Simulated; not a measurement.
**Calculated field gradients at the nuclei for Ge3N4 under strain**

The cell is a structure deposited in the COD, relaxed with PBE at fixed cell and then changed (z compressed by 1 %, ions relaxed).

```cif
data_structure
_symmetry_space_group_name_H-M 'P 1'
_symmetry_Int_Tables_number 1
_cell_length_a 5.9257
_cell_length_b 5.9257
_cell_length_c 5.9257
_cell_angle_alpha 109.201
_cell_angle_beta 109.201
_cell_angle_gamma 110.013
_cell_volume 160.16
loop_
_atom_site_label
_atom_site_type_symbol
_atom_site_fract_x
_atom_site_fract_y
_atom_site_fract_z
_atom_site_occupancy
Ge1 Ge 0.25000 0.12409 0.87409 1
Ge2 Ge 0.87591 0.25000 0.12591 1
Ge3 Ge 0.75000 0.37591 0.62591 1
Ge4 Ge 0.62409 0.75000 0.37409 1
Ge5 Ge 0.12500 0.87500 0.25000 1
Ge6 Ge 0.37500 0.62500 0.75000 1
N7 N 0.55076 0.55038 0.55099 1
N8 N 0.44962 0.50061 0.00038 1
N9 N 0.49939 0.99977 0.94901 1
N10 N 0.00023 0.44924 0.49962 1
N11 N 0.94924 0.50023 0.99962 1
N12 N 0.05038 0.05076 0.05099 1
N13 N 0.00061 0.94962 0.50038 1
N14 N 0.49977 0.99939 0.44901 1
```

Atoms are numbered from 1 in the order listed; like atoms form one site, named after its first atom.

Level of theory: DFT, PBE, plane waves and PAW, scalar-relativistic, 420 eV cutoff, Γ-centred 6×6×6 k-points, Fermi–Dirac smearing 0.02 eV.

Conventions: |V_zz| ≥ |V_yy| ≥ |V_xx|, η = (V_xx − V_yy)/V_zz, C_Q = eQV_zz/h. ν_Q = 3|C_Q|/[2I(2I − 1)].

⁷³Ge: I = 9/2, Q = -196.0 mb; ¹⁴N: I = 1, Q = 20.44 mb. Q values from Pyykkö, Mol. Phys. 116, 1328 (2018).

| site | atoms (order as listed) | first shell | C_Q (MHz) | η | ν_Q (MHz) |
| --- | --- | --- | --- | --- | --- |
| Ge1 | 1, 2, 3, 4 | 4 N at 1.86 Å | -1.58 | 0.32 | 0.066 |
| Ge5 | 5, 6 | 4 N at 1.86 Å | -4.18 | 0.00 | 0.174 |
| N | 7, 8, 9, 10, 11, 12, … | 3 Ge at 1.86 Å | -4.25 | 0.02 | 6.37 |

An axis of threefold or higher order runs through Ge5, so V_zz lies along it and η is zero. At N V_zz stands upright on the plane through its three neighbours (within 1°).

The relaxation (4 steps) took 34 s of wall time (2.2 min of CPU time) and 0.83 GiB at its peak, on 4 threads of Arm Neoverse V1 (aarch64; 8 cores open to the job, memory cap 8.0 GiB, no GPU), a shared host with a load of 0.6 a core.
